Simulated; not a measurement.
# How far is PAW off for SrHg?

```
CELL_PARAMETERS angstrom
3.87590 0.00000 0.00000
0.00000 3.87590 0.00000
0.00000 0.00000 3.95500
ATOMIC_POSITIONS crystal
Sr 0.50000 0.50000 0.50000
Hg 0.00000 0.00000 0.00000
```

Atom numbers follow the list: Sr1, Hg2.

The cell is COD entry 1523313, as deposited and not checked against the literature; nothing was relaxed. The listed cell was then made from it by scaling, straining or moving an atom.

Spin–orbit coupling is left out, though it moves levels of the heavy atoms by tenths of an eV or more.

Methods: DFT, PBEsol, PAW with the program's default frozen-core files, scalar-relativistic; DFT, PBEsol, all-electron PAW with datasets made for the crystal, scalar-relativistic; DFT, PBEsol, all-electron LAPW, scalar-relativistic.

For PAW: a Γ-centred 8×8×8 k mesh, Fermi–Dirac smearing of 0.08 eV, cutoff 420 eV, no spin polarisation; the PAW files were made with PBE, and the program remakes their frozen cores for this functional. The crystal-made all-electron datasets (AE datasets) take a cutoff of 260 eV at this cell. LAPW targets a basis error of 1 meV/atom. The runs share mesh, smearing and spin set-up. Plane-wave (PAW) pressures include the program's estimate of the Pulay term.

Stress and pressure are positive in compression.

The change that made this cell: equal xx and yy strain of -2 %.

Spin–orbit coupling is left out, which moves gradients at and beside heavy atoms by some per cent and at worst by a factor of two.

In a metal, gradients converge slowly with the k mesh: the values move by tens of per cent from one mesh to another, at times in sign, so only the comparison on one mesh counts.

| quantity | PAW | AE datasets | LAPW |
| --- | --- | --- | --- |
| pressure (GPa) | 0.36 | 0.36 | 0.36 |
| stress xx (GPa) | 0.40 | 0.40 | 0.40 |
| stress zz (GPa) | 0.28 | 0.28 | 0.28 |
| field gradient Vzz at Sr1 (10²¹ V/m²) | -0.64 | -0.64 | – |
| field gradient Vzz at Hg2 (10²¹ V/m²) | -1.18 | -1.17 | – |

PAW's pressure differs from the LAPW value by about 0.01 GPa or less. Datasets made for the crystal and LAPW share parts of one code, so their agreement isn't an independent check.

Run times: 3 timed runs behind this (inputs of 2 atoms) took 6.7 to 26 s of wall time each, on one thread of Arm Neoverse V2. Launch command: `dft run input.yaml --threads 1 --pin off --max-ram 3072MiB --backend cpu --events-out ev --progress --plain --runs-dir out`. The hosts were shared with other jobs. The program was a development build.
